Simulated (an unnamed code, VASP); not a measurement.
**Two plane-wave programs on MgZnO2**

Contents of INCAR:

```
SYSTEM = MgZnO2
PREC = Accurate
ENCUT = 520
EDIFF = 1E-7
ISMEAR = 0
SIGMA = 0.02
LREAL = .False.
LASPH = .True.
NELM = 100
ALGO = Fast
ISIF = 2
LWAVE = .False.
LCHARG = .False.
GGA = PS
NBANDS = 21
```

KPOINTS

```
Automatic mesh
0
Gamma
  9 9 6
  0 0 0
```

Contents of POSCAR:

```
MgZnO2
1.0
    3.3057012125      0.0000000000      0.0000000000
   -1.6528506062      2.8628212273      0.0000000000
    0.0000000000      0.0000000000      5.2091000000
Mg Zn O
1 1 2
Direct
    0.3333333300      0.6666666700      0.4967400000
    0.6928646035      0.3857291969      0.0031840000
    0.3333333300      0.6666666700      0.8827320000
    0.6666666700      0.3333333300      0.3893440000
```

Input for the unnamed code:

```yaml
crystal:
  lattice:
    - [3.3057012125, 0.0, 0.0]
    - [-1.6528506062, 2.8628212273, 0.0]
    - [0.0, 0.0, 5.2091]
  atoms:
    - { symbol: Mg, position: [0.33333333, 0.66666667, 0.49674] }
    - { symbol: Zn, position: [0.6928646035, 0.3857291969, 0.003184] }
    - { symbol: O, position: [0.33333333, 0.66666667, 0.882732] }
    - { symbol: O, position: [0.66666667, 0.33333333, 0.389344] }
basis:
  ecutwfc: 420
kpoints:
  mp_grid: { grid: [9, 9, 6] }
hamiltonian:
  xc: pbesol
scf:
  occupations: { method: gaussian, width: 0.02 }
output:
  forces: true
  stress: true
  eigenvalues: true
```

Change from the starting cell: one atom moved.

Alike in both runs: task single point; functional PBEsol; k mesh 9 × 9 × 6; occupations gaussian, width 0.02 eV; no spin polarisation.

```csv
,VASP,unnamed code
version,VASP 6.6.1,unnamed code
potentials or method,"VASP PAW PBE potentials, release 64 (Mg, Zn, O)","scalar-relativistic, plane waves, PAW"
plane-wave cutoff (eV),520,420
valence electrons in the cell,26,34
```

The unnamed code gave:

```
gap on the k mesh at the Fermi level (eV)       : 1.62
least direct gap on the mesh (eV)               : 1.62
pressure (GPa)                                  : -4.4
largest component of the traceless stress (GPa) : 2.13
rms of the force components (eV/Å)              : 0.257
```

Task: Which values does VASP return?

Result: gap on the k mesh at the Fermi level (eV): 1.61; least direct gap on the mesh (eV): 1.61; pressure (GPa): -4.1; largest component of the traceless stress (GPa): 2.32; rms of the force components (eV/Å): 0.267.

Atom by atom the forces differ by 0.028 eV/Å (rms over components). The two sets of potentials don't hold the same shells in valence.

Caveats: the PAW data sets were made with another functional, which shifts forces and pressure a little (VASP); an odd mesh through Γ misses points on the zone boundary, where band edges often lie.

Time and hardware:

|  | unnamed code | VASP |
| --- | --- | --- |
| wall time | 26 s | not given |
| run on | 1 thread | 1 core |
| processor | not recorded | Intel Xeon Platinum 8488C (Sapphire Rapids) |
| launch command | `dft run input.yaml --threads 1 --pin off --max-ram 1331MiB --backend cpu --events-out ev --progress --plain --runs-dir out` | `mpirun -np 1 vasp_std > vasp.out` |

Each run was timed once on a shared host, so it is rough. A time includes anything else that the run computed. The unnamed code was a development build. These times show the scale of the cost.
